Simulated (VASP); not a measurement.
# Fe (P-1) in VASP: a series of runs

Runs on Fe. Level: PBE. Tasks: single point.

Everything below comes from runs of VASP 6.6.1. Logs are shortened: lines on timing, memory, paths and dates and some standing lists are left out, and cuts for length are marked.

## (1) The crystal as given

The typed cell holds 2 atoms: a = 2.415 Å, b = 2.647 Å, c = 4.273 Å, α = 89.96°, β = 89.90°, γ = 63.01°.

This isn't the form of Fe at room conditions, which is bcc.

## (2) Single point, PBE, collinear spin, typed start

The input, INCAR:

```
SYSTEM = Fe
PREC = Accurate ; ENCUT = 520
EDIFF = 1E-6 ; ISMEAR = 0
SIGMA = 0.1 ; LREAL = .FALSE.
LASPH = .TRUE. ; NELM = 150
ALGO = Fast ; ISIF = 2
LWAVE = .FALSE. ; LCHARG = .TRUE.
ISPIN = 2 ; MAGMOM = 4 4
LORBIT = 11 ; LMAXMIX = 4
GGA = PE ; LELF = .TRUE.
LVHAR = .TRUE. ; NBANDS = 19
```

The input, KPOINTS:

```
regular mesh
0
G
  6 6 4
  0 0 0
```

The input, POSCAR:

```
Fe
1.0
    2.4153734936      0.0000000000      0.0000000000
    1.2012560615      2.3586740141      0.0000000000
    0.0072576999     -0.0001609533      4.2730867543
Fe
2
Direct
    0.8630046300      0.7705153400      0.7500009000
    0.1369953700      0.2294846600      0.2499990900
```

Potentials or basis: VASP PAW PBE potentials, release 64 (Fe).

Run with:

```console
$ cat potpaw_PBE.64/Fe/POTCAR > POTCAR
$ mpirun -np 1 vasp_std > vasp.out
```

OUTCAR:

```text
SYSTEM = Fe
   PREC = Accurate
   ENCUT = 520
   EDIFF = 1E-6
   ISMEAR = 0
   LREAL = .FALSE.
   LASPH = .TRUE.
   NELM = 150
   ISIF = 2
   ISPIN = 2
   LORBIT = 11
   GGA = PE

 ion  position               nearest neighbor table
   1  0.863  0.771  0.750-   2 2.49   2 2.49   2 2.68   2 2.68   2 2.68   2 2.69
   2  0.137  0.229  0.250-   1 2.49   1 2.49   1 2.68   1 2.68   1 2.68   1 2.69

  LATTYP: Found a triclinic cell.
 ALAT       =     2.4153734936
 B/A-ratio  =     1.0958772326
 C/A-ratio  =     1.7691230496
 COS(alpha) =     0.0007372433
 COS(beta)  =     0.0016984653
 COS(gamma) =     0.4538260193

  Lattice vectors:

 A1 = (   2.4153734936,   0.0000000000,   0.0000000000)
 A2 = (   1.2012560615,   2.3586740141,   0.0000000000)
 A3 = (   0.0072576999,  -0.0001609533,   4.2730867543)

Analysis of symmetry for initial positions (statically):
=====================================================================
 Subroutine PRICEL returns:
 Original cell was already a primitive cell.

 Routine SETGRP: Setting up the symmetry group for a
 triclinic supercell.

 Subroutine GETGRP returns: Found  2 space group operations
 (whereof  2 operations were pure point group operations)
 out of a pool of  2 trial point group operations.

The static configuration has the point symmetry S_2 .

Analysis of symmetry for dynamics (positions and initial velocities):
=====================================================================
 Subroutine PRICEL returns:
 Original cell was already a primitive cell.

 Routine SETGRP: Setting up the symmetry group for a
 triclinic supercell.

 Subroutine GETGRP returns: Found  2 space group operations
 (whereof  2 operations were pure point group operations)
 out of a pool of  2 trial point group operations.

The dynamic configuration has the point symmetry S_2 .

Analysis of structural, dynamic, and magnetic symmetry:
=====================================================================
 Subroutine PRICEL returns:
 Original cell was already a primitive cell.

 Routine SETGRP: Setting up the symmetry group for a
 triclinic supercell.

 Subroutine GETGRP returns: Found  2 space group operations
 (whereof  2 operations were pure point group operations)
 out of a pool of  2 trial point group operations.

The overall configuration has the point symmetry S_2 .

 Subroutine INISYM returns: Found  2 space group operations
 (whereof  2 operations are pure point group operations),
 and found     1 'primitive' translations

----------------------------------------------------------------------------------------

                                     Primitive cell

  volume of cell :      24.3441

  direct lattice vectors                    reciprocal lattice vectors
     2.415373494  0.000000000  0.000000000     0.414014645 -0.210854743 -0.000711133
     1.201256062  2.358674014  0.000000000     0.000000000  0.423967023  0.000015969
     0.007257700 -0.000160953  4.273086754     0.000000000  0.000000000  0.234022864

  length of vectors
     2.415373494  2.646952820  4.273092921     0.464616352  0.423967023  0.234022864

  position of ions in fractional coordinates (direct lattice)
     0.863004630  0.770515340  0.750000900
     0.136995370  0.229484660  0.249999090

  ion indices of the primitive-cell ions
   primitive index   ion index
                 1           1
                 2           2

----------------------------------------------------------------------------------------

 KPOINTS: regular mesh

Automatic generation of k-mesh.
 Grid dimensions read from file:
 generate k-points for:    6    6    4

 Generating k-lattice:

  Cartesian coordinates                     Fractional coordinates (reciprocal lattice)
     0.069002441 -0.035142457 -0.000118522     0.166666667  0.000000000 -0.000000000
     0.000000000  0.070661171  0.000002662     0.000000000  0.166666667 -0.000000000
     0.000000000  0.000000000  0.058505716     0.000000000  0.000000000  0.250000000

  Length of vectors
     0.077436059  0.070661171  0.058505716

  Shift w.r.t. Gamma in fractional coordinates (k-lattice)
     0.000000000  0.000000000  0.000000000

 Subroutine IBZKPT returns following result:
 ===========================================

 Found     76 irreducible k-points:

 Following reciprocal coordinates:
            Coordinates               Weight
  0.000000  0.000000  0.000000      1.000000
  0.166667  0.000000  0.000000      2.000000
  0.333333  0.000000  0.000000      2.000000
  0.500000  0.000000  0.000000      1.000000
  0.000000  0.166667 -0.000000      2.000000
  0.166667  0.166667  0.000000      2.000000
[... 16 lines left out ...]
  0.333333  0.000000  0.250000      2.000000
  0.500000  0.000000  0.250000      2.000000
 [... further k-points ...]
   k-points           NKPTS =     76   k-points in BZ     NKDIM =     76   number of bands    NBANDS=     19
   number of dos      NEDOS =    301   number of ions     NIONS =      2
   total plane-waves  NPLWV =  11520
   dimension x,y,z NGX =    18 NGY =   20 NGZ =   32
   dimension x,y,z NGXF=    36 NGYF=   40 NGZF=   64
   ions per type =               2
   NGX,Y,Z   is equivalent  to a cutoff of  12.39, 12.56, 12.45 a.u.
   NGXF,Y,Z  is equivalent  to a cutoff of  24.78, 25.12, 24.90 a.u.
 SYSTEM =  Fe
   PREC   = accura    normal or accurate (medium, high low for compatibility)
   ISTART =      0    job   : 0-new  1-cont  2-samecut
   ICHARG =      2    charge: 1-file 2-atom 10-const
   ISPIN  =      2    spin polarized calculation?
   LNONCOLLINEAR =      F non collinear calculations
   LSORBIT =      F    spin-orbit coupling
   LASPH  =      T    aspherical Exc in radial PAW
   ENCUT  =  520.0 eV  38.22 Ry    6.18 a.u.   4.49  4.92  7.95*2*pi/ulx,y,z
   NELM   =    150;   NELMIN=  2; NELMDL= -5     # of ELM steps
   EDIFF  = 0.1E-05   stopping-criterion for ELM
   LREAL  =      F    real-space projection
[... 7 lines left out ...]
   TEBEG  =    0.0;   TEEND  =   0.0 temperature during run
   PSTRESS=    0.0 pullay stress
   NELECT =      16.0000    total number of electrons
   NUPDOWN=      -1.0000    fix difference up-down
   EMIN   =  10.00;   EMAX   =-10.00  energy-range for DOS
   EFERMI =   0.00;   METHOD = LEGACY
   ISMEAR =     0;   SIGMA  =   0.10  broadening in eV -4-tet -1-fermi 0-gaus
   EFERMI_NEDOS =   21; number of points for ismear=-14 and -15
   IALGO  =     68    algorithm
   IMIX   =      4    mixing-type and parameters
     AMIX     =   0.40;   BMIX     =  1.00
     AMIX_MAG =   1.60;   BMIX_MAG =  1.00
  volume/ion in A,a.u.               =      12.17        82.14
  Fermi-wavevector in a.u.,A,eV,Ry     =   1.423367  2.689773 27.565039  2.025973
  Thomas-Fermi vector in A             =   2.543972
   LORBIT       =     11    0 simple, 1 ext, 2 COOP (PROOUT), +10 PAW based schemes
   GGA     = PE    functional components
   LHFCALC =     F    Hartree Fock is set to
   AEXX    =    0.0000 exact exchange contribution
   IVDW    =     0    specifies the selected vdW correction
   LEPSILON=     F    determine dielectric tensor
   LRPA    =     F    only Hartree local field effects (RPA)
 spin polarized calculation
 RMM-DIIS sequential band-by-band and
 Gauss-broadening in eV      SIGMA  =   0.10
  energy-cutoff  :      520.00
  volume of cell :       24.34
 maximum number of plane-waves:       680
 NGX is ok and might be reduce to    18
   NGX =  9   NGY =  9   NGZ = 15

 number of electron      16.0000002 magnetization       5.1147339

 Free energy of the ion-electron system (eV)
  ---------------------------------------------------
  ext. energy  EPLUGINS =         0.00000000
  ---------------------------------------------------
  free energy    TOTEN  =       -16.17951548 eV

  energy without entropy =      -16.17092537  energy(sigma->0) =      -16.17522043

 E-fermi :   5.4044     XC(G=0): -12.7086

 val. band max:        5.3560337465   @ k =  -0.1667   0.1667   0.5000
 cond. band min:       5.4072980571   @ k =   0.5000   0.1667   0.0000
 fundamental gap:      0.0512643106
 Fermi energy:         5.4043713423

 spin component 1

 k-point     1 :       0.0000    0.0000    0.0000
  band No.  band energies     occupation
      1      -2.9293      1.00000
      2       0.5818      1.00000
      3       2.4871      1.00000
      4       2.5735      1.00000
      5       3.2322      1.00000
      6       3.2366      1.00000
[... 11 lines left out ...]
     18      30.0574      0.00000
     19      31.2128      0.00000

 k-point     2 :       0.1667    0.0000    0.0000
  band No.  band energies     occupation
      1      -1.9696      1.00000
      2       1.1228      1.00000
      3       2.5600      1.00000
      4       2.6174      1.00000
      5       3.1320      1.00000
      6       3.1890      1.00000
[... 476 lines left out ...]
 k-point    24 :       0.5000    0.0000    0.2500
  band No.  band energies     occupation
      1       0.5548      1.00000
      2       1.0009      1.00000
      3       1.6235      1.00000
      4       2.1266      1.00000
      5       3.0592      1.00000
      6       3.3747      1.00000
[... 11 lines left out ...]
     18      23.4990      0.00000
     19      25.4587      0.00000

 [... further k-points ...]

 spin component 2

 k-point     1 :       0.0000    0.0000    0.0000
  band No.  band energies     occupation
      1      -2.6730      1.00000
      2       1.9159      1.00000
      3       4.5604      1.00000
      4       4.6002      1.00000
      5       5.1783      0.99931
      6       5.7119      0.00001
[... 11 lines left out ...]
     18      30.3784      0.00000
     19      31.8463      0.00000

 k-point     2 :       0.1667    0.0000    0.0000
  band No.  band energies     occupation
      1      -1.7030      1.00000
      2       2.6048      1.00000
      3       4.1807      1.00000
      4       4.6687      1.00000
      5       5.2210      0.99526
      6       5.6742      0.00007
[... 476 lines left out ...]
 k-point    24 :       0.5000    0.0000    0.2500
  band No.  band energies     occupation
      1       2.2092      1.00000
      2       2.8319      1.00000
      3       3.5298      1.00000
      4       3.9940      1.00000
      5       5.5349      0.03240
      6       5.6354      0.00054
[... 11 lines left out ...]
     18      24.2501      0.00000
     19      25.7218      0.00000

 [... further k-points ...]
[... 5 lines left out ...]
  --------------------------------------------------------------------------------------
  -------------------------------------------------------------------------------------
  Total       -0.4586552     -0.5414999     -0.2222525     -0.0214904     -0.0000332      0.0090000
  in kB      -30.1858230    -35.6381411    -14.6272725     -1.4143628     -0.0021883      0.5923257
  external PRESSURE =     -26.8170789 kB  Pullay stress =       0.0000000 kB

 VOLUME and BASIS-vectors are now :
 -----------------------------------------------------------------------------
  energy-cutoff  :      520.00
  volume of cell :       24.34
      direct lattice vectors                 reciprocal lattice vectors
     2.415373494  0.000000000  0.000000000     0.414014645 -0.210854743 -0.000711133
     1.201256062  2.358674014  0.000000000     0.000000000  0.423967023  0.000015969
     0.007257700 -0.000160953  4.273086754     0.000000000  0.000000000  0.234022864

 POSITION                                       TOTAL-FORCE (eV/Angst)
 -----------------------------------------------------------------------------------
      3.01551      1.81727      3.20482        -0.023459      0.044154      0.000147
      0.60838      0.54124      1.06827         0.023459     -0.044154     -0.000147
 -----------------------------------------------------------------------------------
    total drift:                                0.000000     -0.000000      0.000001

  FREE ENERGIE OF THE ION-ELECTRON SYSTEM (eV)
  ---------------------------------------------------
  free  energy   TOTEN  =       -16.1795154824 eV

  energy  without entropy=      -16.1709253703  energy(sigma->0) =      -16.17522043

 total charge

# of ion       s       p       d       tot
------------------------------------------
    1        0.468   0.481   6.200   7.149
    2        0.468   0.481   6.200   7.149
--------------------------------------------------
tot          0.936   0.961  12.401  14.297

 magnetization (x)

# of ion       s       p       d       tot
------------------------------------------
    1       -0.013  -0.038   2.604   2.553
    2       -0.013  -0.038   2.604   2.553
--------------------------------------------------
tot         -0.025  -0.076   5.207   5.107
```

It took 46 s on 1 thread of AMD EPYC 7R43 (Zen 3), shared host; peak memory 0.14 GiB.

What came out:

| Item | Value |
| --- | --- |
| Free energy | -16.1795 eV |
| Pressure | -2.7 GPa |
| Largest force | 0.050 eV/Å |
| Band gap on the k mesh | none (metal or under the smearing width) |
| Net moment | 5.11 μB per cell |
| Site moments | Fe +2.55 μB |
| Valence electrons inside the program's atomic spheres | Fe 7.15 |

Forces in eV/Å, atoms in the order of the input:
```
Fe  -0.023  0.044  0.000
Fe   0.023 -0.044  0.000
```

Levels at points of the mesh, in eV from the Fermi level:
Spin up:
| k point | band 6 | band 7 | band 8 | band 9 | band 10 | band 11 | band 12 | band 13 | band 14 | band 15 |
| --- | --- | --- | --- | --- | --- | --- | --- | --- | --- | --- |
| (0.00, 0.00, 0.00) | -2.17 | -1.80 | -1.75 | -1.28 | -1.07 | -0.53 | -0.39 | 5.63 | 18.19 | 22.60 |
| (0.50, 0.00, 0.00) | -2.00 | -1.76 | -0.78 | -0.42 | -0.39 | 1.45 | 4.17 | 8.82 | 9.39 | 12.57 |
| (0.00, 0.50, 0.00) | -2.39 | -2.06 | -0.69 | -0.63 | -0.46 | 1.47 | 1.82 | 9.19 | 9.80 | 9.94 |
| (0.50, 0.50, 0.00) | -1.98 | -1.72 | -0.76 | -0.40 | -0.38 | 1.42 | 4.25 | 8.80 | 9.36 | 12.64 |
| (0.00, 0.00, 0.50) | -2.71 | -2.01 | -2.01 | -1.30 | -1.30 | -0.91 | -0.91 | 13.30 | 13.30 | 20.63 |
| (0.50, 0.00, 0.50) | -1.84 | -1.01 | -1.01 | -0.25 | -0.25 | 2.29 | 2.31 | 7.15 | 7.17 | 15.74 |
| (0.00, 0.50, 0.50) | -1.40 | -0.58 | -0.58 | -0.52 | -0.52 | 0.21 | 0.21 | 6.26 | 6.26 | 16.59 |
| (0.50, 0.50, 0.50) | -1.86 | -1.02 | -1.02 | -0.24 | -0.24 | 2.36 | 2.38 | 7.15 | 7.17 | 15.66 |
Spin down:
| k point | band 1 | band 2 | band 3 | band 4 | band 5 | band 6 | band 7 | band 8 | band 9 | band 10 |
| --- | --- | --- | --- | --- | --- | --- | --- | --- | --- | --- |
| (0.00, 0.00, 0.00) | -8.08 | -3.49 | -0.84 | -0.80 | -0.23 | 0.31 | 0.39 | 0.92 | 0.98 | 1.80 |
| (0.50, 0.00, 0.00) | -3.08 | -2.51 | -2.46 | -0.75 | -0.09 | 0.29 | 0.30 | 2.07 | 2.19 | 2.29 |
| (0.00, 0.50, 0.00) | -3.04 | -3.02 | -1.91 | -1.78 | -1.18 | -0.65 | 0.84 | 2.25 | 2.52 | 2.58 |
| (0.50, 0.50, 0.00) | -3.09 | -2.52 | -2.48 | -0.72 | -0.13 | 0.33 | 0.36 | 2.08 | 2.20 | 2.30 |
| (0.00, 0.00, 0.50) | -5.99 | -5.99 | -1.00 | -1.00 | -0.46 | -0.46 | 0.71 | 0.71 | 1.35 | 1.35 |
| (0.50, 0.00, 0.50) | -2.97 | -2.96 | -1.52 | -1.51 | 0.58 | 0.58 | 1.28 | 1.28 | 2.28 | 2.28 |
| (0.00, 0.50, 0.50) | -3.39 | -3.39 | -1.72 | -1.72 | 0.28 | 0.28 | 1.63 | 1.63 | 2.33 | 2.33 |
| (0.50, 0.50, 0.50) | -2.95 | -2.95 | -1.52 | -1.52 | 0.56 | 0.56 | 1.26 | 1.26 | 2.29 | 2.29 |

Caveat: the k mesh is coarse (spacing up to 0.49 Å⁻¹), so the values aren't converged.

[end of part 1 of 2]
